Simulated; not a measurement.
Runs of the program on LuSb. Symmetry: Fm-3m, No. 225, cubic system. Conventional cell: a = 6.079 Å, b = 6.079 Å, c = 6.079 Å, α = 90.00°, β = 90.00°, γ = 90.00°. Around Lu (site symmetry m-3m) lie 6 Sb at 3.04 Å. Sb (site symmetry m-3m) is surrounded by 6 Lu at 3.04 Å. The cell is a database's computed one.

| task | level | spin | cell | k mesh | points for each segment of the path | mesh quality | gap on the mesh (eV) | pressure (GPa) | relaxed volume (Å³/atom) |
| --- | --- | --- | --- | --- | --- | --- | --- | --- | --- |
| relaxation of cell and atoms | HSE03 | off | relaxed | 4 × 4 × 4 | - | coarse | none | 0.0 | 28.25 |
| relaxation of cell and atoms | PBE0 | off | relaxed | 4 × 4 × 4 | - | coarse | - | 0.0 | 28.16 |
| band structure | HSEsol | off | as given | 4 × 4 × 4 | 4 | coarse | none | -1.8 | - |
| single point | PBE0 | SOC, no magnetisation | as given | 4 × 4 × 4 | - | coarse | none | 0.0 | - |
| band structure | LDA | off | as given | 8 × 8 × 8 | 14 | not flagged | none | (a) | - |

Alike in all rows: potentials or basis built-in PAW; cutoff (eV) 420; smearing fermi-dirac 0.05 eV.

Fill in the values left out.

(a) -4.7.

Caveats: some runs use coarse meshes; the PAW data sets come from PBE, with cores solved anew for the run's functional, which leaves a small shift of forces and pressure; the plane-wave basis is chosen anew once the cell has moved, so the energies of steps on either side of that aren't comparable (some runs); spin-orbit coupling is left out, which moves the levels of the heavy elements (some runs); the thresholds are loose for stress (some runs).

A k mesh can miss the band edges, and rows without SOC leave out spin-orbit coupling on Lu, Sb.

A gap of «none» marks a metal or a gap under the smearing width.

Runs at the PBE level aren't shown here.

Wall times with 2 atoms in the input: LDA band structure, 3.3 s; PBE0 cell relaxation, 30 s; HSE03 cell relaxation, 40 s; PBE0 single point with spin-orbit coupling, 80 s; HSEsol band structure, 95 s. They ran on 2 threads of Intel Xeon 6975P-C (Granite Rapids) or Intel Xeon Platinum 8488C (Sapphire Rapids). Launch command: `dft run input.yaml --threads 2 --pin off --max-ram 5632MiB --backend cpu --events-out ev --progress --plain --runs-dir out`. This isn't a like-for-like benchmark. The hosts were shared with other jobs. The program was a development build.
